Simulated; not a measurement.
NbRh3 (Pm-3m): electronic heat capacity and spin susceptibility from the density of states

Method: DFT r2SCAN, scalar-relativistic, plane waves, PAW.

Cutoff 500 eV; k points 12×12×12 on the computed 4-atom cell (Γ-centred); Gaussian smearing, width 0.10 eV; no spin polarisation.

Relaxed cell: Pm-3m, a = 3.866 Å, b = 3.866 Å, c = 3.866 Å, α = 90.00°, β = 90.00°, γ = 90.00°, 4 atoms in the primitive cell. Whether it is the stable form of this composition wasn't checked.

The density of states at the Fermi level is 1.988 states/eV in the cell of 4 atoms (1 formula unit; both spins, tetrahedra on a 18×18×18 mesh).

Question: What Sommerfeld coefficient and Pauli susceptibility does this give?

Answer: Per formula unit N(E_F) = 1.988 states/eV. γ = (π²/3) k_B² N(E_F) N_A = 2.357 mJ/(mol K²) per state/eV, so γ = 4.7 mJ/(mol K²), a mole of formula units. χ_P = μ_B² N(E_F) N_A = 3.23×10⁻⁵ emu/mol per state/eV gives 6.4×10⁻⁵ emu/mol. This is the bare band result: a measured γ of the same phase is as a rule larger by a factor 1 + λ from phonons and spin fluctuations, the spin part of χ is larger by the Stoner factor, and a measured χ also holds orbital and core terms. N(E_F) at one energy is sensitive to the mesh where the density of states has sharp peaks.

Cost: 1 run of about 1.5 core-minutes, on Intel Xeon Platinum 8559C (Emerald Rapids) (shared hosts).